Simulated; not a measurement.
## ¹⁷O NMR of the central transition in Na2Al2B2O7

Cell: a computed structure from the Materials Project (it need not be an observed phase), atoms as given.

```
Na Al B O
1.0
     4.87257    0.00000    0.00000
    -2.43629    4.21977    0.00000
     0.00000    0.00000   15.59451
Na Al B O
4 4 4 14
Direct
  0.00000 0.00000 0.25000
  0.00000 0.00000 0.50000
  0.00000 0.00000 0.00000
  0.00000 0.00000 0.75000
  0.33333 0.66667 0.63880
  0.66667 0.33333 0.13880
  0.33333 0.66667 0.86120
  0.66667 0.33333 0.36120
  0.66667 0.33333 0.89588
  0.33333 0.66667 0.39588
  0.33333 0.66667 0.10412
  0.66667 0.33333 0.60412
  0.96070 0.60559 0.89593
  0.39442 0.03930 0.60407
  0.96070 0.35512 0.60407
  0.35512 0.39442 0.39593
  0.03930 0.64488 0.39593
  0.64488 0.03930 0.89593
  0.60559 0.64488 0.10407
  0.03930 0.39442 0.10407
  0.35512 0.96070 0.10407
  0.64488 0.60559 0.60407
  0.39442 0.35512 0.89593
  0.60559 0.96070 0.39593
  0.66667 0.33333 0.25000
  0.33333 0.66667 0.75000
```

Atom numbers follow the list; atoms alike are taken as one site, whose name carries the number of the first.

All values are calculated (DFT, r2SCAN, plane waves and PAW, scalar-relativistic, 500 eV cutoff, Γ-centred 6×6×2 k-points, Fermi–Dirac smearing 0.02 eV), not measured.

¹⁷O has I = 5/2 and Q = -25.58 mb (Pyykkö 2018); at 35.2 T its Larmor frequency is ν₀ = 203.3 MHz. Only the quadrupole interaction is simulated: positions count from each site's isotropic chemical shift, and J coupling is left out, as are shift anisotropy and dipolar coupling, which fast spinning averages.

The O sites: O13 (atoms 13, 14, 15, 16, 17, 18, …; 1 B at 1.38 Å, 1 Al at 1.77 Å, angle 130°; also 2 Na at 2.45–2.92 Å); O25 (atoms 25, 26; 2 Al at 1.73 Å, angle 180°; also 3 Na at 2.81 Å).

Fitted components of the simulated spectrum:

```
component  |C_Q| (MHz)     η
        A         1.98  0.00
        B         4.20  0.71
```

(1) Which site most likely gives which component?

Results:

(1) By the calculation, A is O25, B is O13. An axis of threefold or higher order runs through O25, so V_zz lies along it and η is zero. Like point charges on the first shell alone (each adding as 1/d³) would give the same order.

Time and hardware: the run behind this (26 atoms in its input) took 95 s of wall time on one thread of Arm Neoverse V1. Launch command: `dft run input.yaml --threads 1 --pin off --max-ram 2560MiB --backend cpu --events-out ev --progress --plain --runs-dir out`. The host was shared, and the program was a development build.
